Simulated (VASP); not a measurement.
# BaO2 (I4/mmm) in VASP: a series of runs

One crystal, BaO2, is run at these levels: PBE; tasks: single point, relaxation of cell and atoms.

Everything below comes from runs of VASP 6.6.1. Logs are shortened: lines on timing, memory, paths and dates and some standing lists are left out, and cuts for length are marked.

### Step 1. Starting point

Symmetry: I4/mmm, No. 139, tetragonal system. Conventional cell: a = 3.802 Å, b = 3.802 Å, c = 6.779 Å, α = 90.00°, β = 90.00°, γ = 90.00°. Ba (site symmetry 4/mmm) is surrounded by 10 O at 2.65 to 2.79 Å. Around O (site symmetry 4mm) lie 1 O at 1.48 Å.

### Step 2. Single point, PBE

The input, INCAR:

```
PREC = Accurate
ENCUT = 520
EDIFF = 1E-6
ISMEAR = 0
SIGMA = 0.1
LREAL = F
LASPH = T
NELM = 80
ALGO = Normal
ISIF = 2
LWAVE = F
LCHARG = T
GGA = PE
LELF = T
LVHAR = T
NBANDS = 18
```

The input, KPOINTS:

```
regular mesh
0
Gamma
  6 6 6
```

The input, POSCAR:

```
BaO2
1.0
   -1.9008000000      1.9008000000      3.3893000000
    1.9008000000     -1.9008000000      3.3893000000
    1.9008000000      1.9008000000     -3.3893000000
Ba O
1 2
Direct
    0.0000000000      0.0000000000      0.0000000000
    0.3907000000      0.3907000000      0.0000000000
    0.6093000000      0.6093000000      0.0000000000
```

Potentials or basis: VASP PAW PBE potentials, release 64 (Ba_sv, O).

Run with:

```console
$ cat potpaw_PBE.64/Ba_sv/POTCAR potpaw_PBE.64/O/POTCAR > POTCAR
$ mpirun -np 1 vasp_std > vasp.out
```

OUTCAR:

```text
PREC = Accurate
   ENCUT = 520
   EDIFF = 1E-6
   ISMEAR = 0
   LREAL = F
   LASPH = T
   NELM = 80
   ISIF = 2
   GGA = PE

 ion  position               nearest neighbor table
   1  0.000  0.000  0.000-   2 2.65   3 2.65   3 2.79   3 2.79   3 2.79   2 2.79   2 2.79   2 2.79
                             3 2.79   2 2.79
   2  0.391  0.391  0.000-   3 1.48   1 2.65   1 2.79   1 2.79   1 2.79   1 2.79
   3  0.609  0.609  0.000-   2 1.48   1 2.65   1 2.79   1 2.79   1 2.79   1 2.79

  LATTYP: Found a body centered tetragonal cell.
 ALAT       =     3.8016000000
 C/A-ratio  =     1.7830913300

  Lattice vectors:

 A1 = (  -1.9008000000,   1.9008000000,   3.3893000000)
 A2 = (   1.9008000000,  -1.9008000000,   3.3893000000)
 A3 = (   1.9008000000,   1.9008000000,  -3.3893000000)

Analysis of symmetry for initial positions (statically):
=====================================================================
 Subroutine PRICEL returns:
 Original cell was already a primitive cell.

 Routine SETGRP: Setting up the symmetry group for a
 body centered tetragonal supercell.

 Subroutine GETGRP returns: Found 16 space group operations
 (whereof 16 operations were pure point group operations)
 out of a pool of 16 trial point group operations.

The static configuration has the point symmetry D_4h.

Analysis of symmetry for dynamics (positions and initial velocities):
=====================================================================
 Subroutine PRICEL returns:
 Original cell was already a primitive cell.

 Routine SETGRP: Setting up the symmetry group for a
 body centered tetragonal supercell.

 Subroutine GETGRP returns: Found 16 space group operations
 (whereof 16 operations were pure point group operations)
 out of a pool of 16 trial point group operations.

The dynamic configuration has the point symmetry D_4h.

 Subroutine INISYM returns: Found 16 space group operations
 (whereof 16 operations are pure point group operations),
 and found     1 'primitive' translations

----------------------------------------------------------------------------------------

                                     Primitive cell

  volume of cell :      48.9827

  direct lattice vectors                    reciprocal lattice vectors
    -1.900800000  1.900800000  3.389300000     0.000000000  0.263047138  0.147523087
     1.900800000 -1.900800000  3.389300000     0.263047138  0.000000000  0.147523087
     1.900800000  1.900800000 -3.389300000     0.263047138  0.263047138  0.000000000

  length of vectors
     4.325902885  4.325902885  4.325902885     0.301590547  0.301590547  0.372004830

  position of ions in fractional coordinates (direct lattice)
     0.000000000  0.000000000  0.000000000
     0.390700000  0.390700000  0.000000000
     0.609300000  0.609300000  0.000000000

  ion indices of the primitive-cell ions
   primitive index   ion index
                 1           1
                 2           2
                 3           3

----------------------------------------------------------------------------------------

 KPOINTS: regular mesh

Automatic generation of k-mesh.
 Grid dimensions read from file:
 generate k-points for:    6    6    6

 Generating k-lattice:

  Cartesian coordinates                     Fractional coordinates (reciprocal lattice)
     0.000000000  0.043841190  0.024587181     0.166666667  0.000000000 -0.000000000
     0.043841190  0.000000000  0.024587181     0.000000000  0.166666667 -0.000000000
     0.043841190  0.043841190  0.000000000     0.000000000  0.000000000  0.166666667

  Length of vectors
     0.050265091  0.050265091  0.062000805

  Shift w.r.t. Gamma in fractional coordinates (k-lattice)
     0.000000000  0.000000000  0.000000000

 Subroutine IBZKPT returns following result:
 ===========================================

 Found     30 irreducible k-points:

 Following reciprocal coordinates:
            Coordinates               Weight
  0.000000  0.000000  0.000000      1.000000
  0.166667  0.000000  0.000000      8.000000
  0.333333  0.000000  0.000000      8.000000
  0.500000  0.000000  0.000000      4.000000
  0.166667  0.166667  0.000000      8.000000
  0.333333  0.166667  0.000000     16.000000
[... 16 lines left out ...]
 -0.333333 -0.333333  0.166667      8.000000
 -0.166667 -0.333333  0.166667      8.000000
 [... further k-points ...]
   k-points           NKPTS =     30   k-points in BZ     NKDIM =     30   number of bands    NBANDS=     18
   number of dos      NEDOS =    301   number of ions     NIONS =      3
   total plane-waves  NPLWV =  32768
   dimension x,y,z NGX =    32 NGY =   32 NGZ =   32
   dimension x,y,z NGXF=    64 NGYF=   64 NGZF=   64
   ions per type =               1   2
   NGX,Y,Z   is equivalent  to a cutoff of  12.30, 12.30, 12.30 a.u.
   NGXF,Y,Z  is equivalent  to a cutoff of  24.60, 24.60, 24.60 a.u.
 SYSTEM =  unknown system
   PREC   = accura    normal or accurate (medium, high low for compatibility)
   ISTART =      0    job   : 0-new  1-cont  2-samecut
   ICHARG =      2    charge: 1-file 2-atom 10-const
   ISPIN  =      1    spin polarized calculation?
   LNONCOLLINEAR =      F non collinear calculations
   LSORBIT =      F    spin-orbit coupling
   LASPH  =      T    aspherical Exc in radial PAW
   ENCUT  =  520.0 eV  38.22 Ry    6.18 a.u.   8.04  8.04  8.04*2*pi/ulx,y,z
   NELM   =     80;   NELMIN=  2; NELMDL= -5     # of ELM steps
   EDIFF  = 0.1E-05   stopping-criterion for ELM
   LREAL  =      F    real-space projection
   EDIFFG = 0.1E-04   stopping-criterion for IOM
   NSW    =      0    number of steps for IOM
   IBRION =     -1    ionic relax: 0-MD 1-quasi-New 2-CG
   NFREE  =      0    steps in history (QN), initial steepest desc. (CG)
   ISIF   =      2    stress and relaxation
   ISYM   =      2    0-nonsym 1-usesym 2-fastsym
   POTIM  = 0.5000    time-step for ionic-motion
   TEBEG  =    0.0;   TEEND  =   0.0 temperature during run
   PSTRESS=    0.0 pullay stress
   NELECT =      22.0000    total number of electrons
   NUPDOWN=      -1.0000    fix difference up-down
   EMIN   =  10.00;   EMAX   =-10.00  energy-range for DOS
   EFERMI =   0.00;   METHOD = LEGACY
   ISMEAR =     0;   SIGMA  =   0.10  broadening in eV -4-tet -1-fermi 0-gaus
   EFERMI_NEDOS =   21; number of points for ismear=-14 and -15
   IALGO  =     38    algorithm
   IMIX   =      4    mixing-type and parameters
     AMIX     =   0.40;   BMIX     =  1.00
     AMIX_MAG =   1.60;   BMIX_MAG =  1.00
  volume/ion in A,a.u.               =      16.33       110.18
  Fermi-wavevector in a.u.,A,eV,Ry     =   1.253723  2.369192 21.385913  1.571820
  Thomas-Fermi vector in A             =   2.387562
   LORBIT       =      0    0 simple, 1 ext, 2 COOP (PROOUT), +10 PAW based schemes
   GGA     = PE    functional components
   LHFCALC =     F    Hartree Fock is set to
   AEXX    =    0.0000 exact exchange contribution
   IVDW    =     0    specifies the selected vdW correction
   LEPSILON=     F    determine dielectric tensor
   LRPA    =     F    only Hartree local field effects (RPA)
 non-spin polarized calculation
 Gauss-broadening in eV      SIGMA  =   0.10
  energy-cutoff  :      520.00
  volume of cell :       48.98
 maximum number of plane-waves:      1335
   NGX = 17   NGY = 17   NGZ = 17

 number of electron      21.9999997 magnetization

 Free energy of the ion-electron system (eV)
  ---------------------------------------------------
  ext. energy  EPLUGINS =         0.00000000
  ---------------------------------------------------
  free energy    TOTEN  =       -17.32552929 eV

  energy without entropy =      -17.32552929  energy(sigma->0) =      -17.32552929

 E-fermi :   3.0480     XC(G=0):  -9.9925

 val. band max:        2.5385289962   @ k =   0.5000   0.5000   0.5000
 cond. band min:       4.6953728409   @ k =   0.5000   0.5000   0.5000
 fundamental gap:      2.1568438446
 Fermi energy:         3.0480336570

 k-point     1 :       0.0000    0.0000    0.0000
  band No.  band energies     occupation
      1     -23.7999      2.00000
      2     -18.1541      2.00000
      3     -11.8217      2.00000
      4      -8.4978      2.00000
      5      -8.4888      2.00000
      6      -8.4888      2.00000
[... 10 lines left out ...]
     17      10.3945      0.00000
     18      10.3945      0.00000

 k-point     2 :       0.1667    0.0000    0.0000
  band No.  band energies     occupation
      1     -23.7317      2.00000
      2     -18.2524      2.00000
      3     -11.8662      2.00000
      4      -8.6417      2.00000
      5      -8.5640      2.00000
      6      -8.4446      2.00000
[... 10 lines left out ...]
     17      10.3650      0.00000
     18      10.5394      0.00000

 k-point     3 :       0.3333    0.0000    0.0000
  band No.  band energies     occupation
      1     -23.5874      2.00000
      2     -18.4578      2.00000
      3     -11.9548      2.00000
      4      -8.8915      2.00000
      5      -8.7009      2.00000
      6      -8.3494      2.00000
[... 10 lines left out ...]
     17      11.4835      0.00000
     18      11.8139      0.00000

 k-point     4 :       0.5000    0.0000    0.0000
  band No.  band energies     occupation
      1     -23.5107      2.00000
      2     -18.5656      2.00000
      3     -11.9991      2.00000
      4      -9.0024      2.00000
      5      -8.7631      2.00000
      6      -8.2980      2.00000
[... 375 lines left out ...]
      4      -8.7855      2.00000
      5      -8.6192      2.00000
      6      -8.4230      2.00000
[... 10 lines left out ...]
     17      11.6667      0.00000
     18      13.3272      0.00000

 k-point    23 :      -0.3333   -0.3333    0.1667
  band No.  band energies     occupation
      1     -23.5787      2.00000
      2     -18.3896      2.00000
      3     -12.4492      2.00000
      4      -8.9698      2.00000
      5      -8.4991      2.00000
      6      -8.4450      2.00000
[... 10 lines left out ...]
     17      11.2453      0.00000
     18      13.0619      0.00000

 k-point    24 :      -0.1667   -0.3333    0.1667
  band No.  band energies     occupation
      1     -23.6576      2.00000
      2     -18.3219      2.00000
      3     -12.1653      2.00000
      4      -8.7886      2.00000
      5      -8.6664      2.00000
      6      -8.5493      2.00000
[... 10 lines left out ...]
     17      10.6186      0.00000
     18      12.1406      0.00000

 [... further k-points ...]

------------------------ aborting loop because EDIFF is reached ----------------------------------------

  FORCE on cell =-STRESS in cart. coord.  units (eV):
  Direction    XX          YY          ZZ          XY          YZ          ZX
  --------------------------------------------------------------------------------------
  -------------------------------------------------------------------------------------
  Total        1.3552472      1.3552472      1.9966019      0.0000000      0.0000000      0.0000000
  in kB       44.3288276     44.3288276     65.3069210      0.0000000      0.0000000      0.0000000
  external PRESSURE =      51.3215254 kB  Pullay stress =       0.0000000 kB

 VOLUME and BASIS-vectors are now :
 -----------------------------------------------------------------------------
  energy-cutoff  :      520.00
  volume of cell :       48.98
      direct lattice vectors                 reciprocal lattice vectors
    -1.900800000  1.900800000  3.389300000     0.000000000  0.263047138  0.147523087
     1.900800000 -1.900800000  3.389300000     0.263047138  0.000000000  0.147523087
     1.900800000  1.900800000 -3.389300000     0.263047138  0.263047138  0.000000000

 POSITION                                       TOTAL-FORCE (eV/Angst)
 -----------------------------------------------------------------------------------
      0.00000      0.00000      0.00000         0.000000      0.000000     -0.000000
      0.00000      0.00000      2.64840        -0.000000     -0.000000     -0.284787
      0.00000      0.00000      4.13020        -0.000000     -0.000000      0.284787
 -----------------------------------------------------------------------------------
    total drift:                                0.000000      0.000000     -0.000000

  FREE ENERGIE OF THE ION-ELECTRON SYSTEM (eV)
  ---------------------------------------------------
  free  energy   TOTEN  =       -17.3255292885 eV

  energy  without entropy=      -17.3255292885  energy(sigma->0) =      -17.32552929
```

It took 35 s on 1 thread of Intel Xeon Platinum 8375C at 2.90GHz (Ice Lake), shared host; peak memory 0.18 GiB.

Results:

```yaml
Free_energy: -17.3255 eV
Pressure: 5.1 GPa
Largest_force: 0.285 eV/Å
Band_gap_on_the_k_mesh: 2.16 eV, direct
```

Forces on the atoms (eV/Å):
```
Ba   0.000  0.000  0.000
O    0.000  0.000 -0.285
O    0.000  0.000  0.285
```

Stress tensor (GPa, compression positive):
```
4.43 0.00 0.00
0.00 4.43 0.00
0.00 0.00 6.53
```

Caveat: spin-orbit coupling is left out, which moves the levels of the heavy elements.

### Step 3. Single point, PBE

This run uses another cell than the first one, of 16.97 Å³/atom, 1.039 times its volume.

The input, INCAR:

```
SYSTEM = BaO2
ALGO = Fast
EDIFF = 1E-6
ENCUT = 520
GGA = PE
ISIF = 2
ISMEAR = 0
LASPH = .TRUE.
LCHARG = .FALSE.
LREAL = .FALSE.
LWAVE = .FALSE.
NBANDS = 18
NELM = 100
PREC = Accurate
SIGMA = 0.02
```

The input, KPOINTS:

```
k-points
0
G
  10 10 10
  0 0 0
```

The input, POSCAR:

```
BaO2
1.0
   -1.9173445679      1.9173445679      3.4618286095
    1.9173445679     -1.9173445679      3.4618286095
    1.9173445679      1.9173445679     -3.4618286095
Ba O
1 2
Direct
    0.0000000000      0.0000000000      0.0000000000
    0.3922837480      0.3922837480      0.0000000000
    0.6077162520      0.6077162520      0.0000000000
```

Potentials or basis: VASP PAW PBE potentials, release 64 (Ba_sv, O).

Run with:

```console
$ cat potpaw_PBE.64/Ba_sv/POTCAR potpaw_PBE.64/O/POTCAR > POTCAR
$ mpirun -np 1 vasp_std > vasp.out
```

Run time: 3.3 min. Hardware: 1 thread of Intel Xeon Platinum 8488C (Sapphire Rapids), shared host; peak memory 0.27 GiB.

The run converged. Its results:

| Item | Value |
| --- | --- |
| Free energy | -17.3671 eV |
| Pressure | 1.9 GPa |
| Largest force | 0.215 eV/Å |
| Band gap on the k mesh | 2.21 eV, direct |

Forces in eV/Å, atoms in the order of the input:
```
Ba   0.000  0.000  0.000
O    0.000  0.000 -0.215
O    0.000  0.000  0.215
```

Stress tensor (GPa, compression positive):
```
1.74 0.00 0.00
0.00 1.74 0.00
0.00 0.00 2.29
```

Levels at points of the mesh, in eV from the valence-band top:
| k point | band 7 | band 8 | band 9 | band 10 | band 11 | band 12 | band 13 | band 14 | band 15 | band 16 |
| --- | --- | --- | --- | --- | --- | --- | --- | --- | --- | --- |
| (0.00, 0.00, 0.00) | -6.14 | -3.41 | -3.41 | -1.07 | -1.07 | 3.27 | 4.56 | 5.00 | 6.86 | 7.17 |
| (0.50, 0.00, 0.00) | -4.94 | -4.62 | -4.46 | -0.42 | -0.29 | 3.02 | 4.92 | 5.88 | 7.03 | 8.99 |
| (0.50, 0.50, 0.00) | -5.57 | -3.22 | -3.10 | -2.14 | -0.26 | 4.71 | 6.18 | 6.42 | 7.72 | 8.56 |
| (0.50, 0.50, 0.50) | -5.20 | -3.44 | -3.44 | 0.00 | 0.00 | 2.21 | 4.16 | 5.74 | 7.81 | 8.40 |

Caveat: spin-orbit coupling is left out, which moves the levels of the heavy elements.

### Step 4. Relaxation of cell and atoms, PBE

The input, INCAR:

```
SYSTEM = BaO2
PREC = Accurate
ENCUT = 600
EDIFF = 1E-6
ISMEAR = 0
SIGMA = 0.02
LREAL = .False.
LASPH = .True.
NELM = 100
ALGO = Normal
ISIF = 3
LWAVE = .False.
LCHARG = .False.
GGA = PE
IBRION = 2
NSW = 100
EDIFFG = -0.005
```

The input, KPOINTS:

```
Automatic mesh
0
Gamma
  10 10 10
  0 0 0
```

The input, POSCAR:

```
BaO2
1.0
   -1.9008000000      1.9008000000      3.3893000000
    1.9008000000     -1.9008000000      3.3893000000
    1.9008000000      1.9008000000     -3.3893000000
Ba O
1 2
Direct
    0.0000000000      0.0000000000      0.0000000000
    0.3907000000      0.3907000000      0.0000000000
    0.6093000000      0.6093000000      0.0000000000
```

Run with:

```console
$ cat potpaw_PBE.64/Ba_sv/POTCAR potpaw_PBE.64/O/POTCAR > POTCAR
$ mpirun -np 1 vasp_std > vasp.out
```

Wall time 10 min (1 thread of Intel Xeon Platinum 8488C (Sapphire Rapids), shared host); peak memory 0.28 GiB.

Results (log left out):

| Item | Value |
| --- | --- |
| Free energy | -17.3755 eV |
| Relaxed volume | 17.36 Å³/atom |
| Relaxed cell | a = 4.431 Å, b = 4.431 Å, c = 4.431 Å, α = 128.30°, β = 128.30°, γ = 76.15° |
| Space group after relaxing (to 0.05 Å) | I4/mmm (No. 139) |
| Energy gained by relaxing | 15.0 meV/atom |
| Ionic steps | 10 |
| Pressure after relaxing | 0.0 GPa |
| Band gap on the k mesh | 2.25 eV, direct |

Forces on the atoms (eV/Å):
```
Ba   0.000  0.000  0.000
O    0.000  0.000 -0.003
O    0.000  0.000  0.003
```

Step by step:
| step | energy change (eV) | largest force (eV/Å) | pressure (GPa) | volume (Å³) |
| --- | --- | --- | --- | --- |
| 1 | 0.0000 | 0.2714 | 5.02 | 48.98 |
| 2 | -0.0161 | 1.0169 | -1.98 | 52.70 |
| 3 | -0.0341 | 0.5232 | 0.71 | 51.06 |
| 4 | -0.0418 | 0.2257 | -0.28 | 52.46 |
| 5 | -0.0439 | 0.0215 | 0.00 | 52.01 |
| 6 | -0.0445 | 0.0245 | -0.07 | 52.06 |
| 7 | -0.0449 | 0.0297 | -0.10 | 52.14 |
| 8 | -0.0448 | 0.0665 | 0.10 | 52.06 |
| 9 | -0.0449 | 0.0063 | -0.04 | 52.11 |
| 10 | -0.0449 | 0.0029 | 0.01 | 52.07 |

Final structure:
```cif
data_structure
_symmetry_space_group_name_H-M 'P 1'
_symmetry_Int_Tables_number 1
_cell_length_a 4.4305
_cell_length_b 4.4305
_cell_length_c 4.4305
_cell_angle_alpha 128.295
_cell_angle_beta 128.295
_cell_angle_gamma 76.147
_cell_volume 52.07
loop_
_atom_site_label
_atom_site_type_symbol
_atom_site_fract_x
_atom_site_fract_y
_atom_site_fract_z
_atom_site_occupancy
Ba1 Ba 0.00000 0.00000 0.00000 1
O1 O 0.39228 0.39228 0.00000 1
O2 O 0.60772 0.60772 0.00000 1
```

Levels at points of the mesh, in eV from the valence-band top:
```csv
k point,band 7,band 8,band 9,band 10,band 11,band 12,band 13,band 14,band 15
"(0.00, 0.00, 0.00)",-6.04,-3.35,-3.35,-1.03,-1.03,3.28,4.43,4.83,6.75
"(0.50, 0.00, 0.00)",-4.90,-4.52,-4.35,-0.42,-0.28,2.93,4.86,5.80,6.93
"(0.50, 0.50, 0.00)",-5.48,-3.21,-3.07,-2.07,-0.25,4.55,6.07,6.31,7.59
"(0.50, 0.50, 0.50)",-5.13,-3.39,-3.39,0.00,0.00,2.25,4.00,5.61,7.70
```

Caveat: spin-orbit coupling is left out, which moves the levels of the heavy elements.

### Step 5. Summary

| task | cell | k mesh | cutoff (eV) | smearing | gap on the mesh (eV) | pressure (GPa) | largest force (eV/Å) |
| --- | --- | --- | --- | --- | --- | --- | --- |
| single point | I4/mmm, 16.33 Å³/atom | 6 × 6 × 6 | 520 | gaussian 0.1 eV | 2.16 | 5.1 | 0.28 |
| single point | I4/mmm, 16.97 Å³/atom | 10 × 10 × 10 | 520 | gaussian 0.02 eV | 2.21 | 1.9 | 0.22 |
| relaxation of cell and atoms | relaxed | 10 × 10 × 10 | 600 | gaussian 0.02 eV | 2.25 | 0.0 | - |

Alike in all rows: level PBE; potentials or basis VASP PAW PBE potentials, release 64 (Ba_sv, O); no spin polarisation.

Caveats: spin-orbit coupling is left out, which moves the levels of the heavy elements.

Total energies depend on the potentials used, so only differences within one code and one set of settings carry meaning.
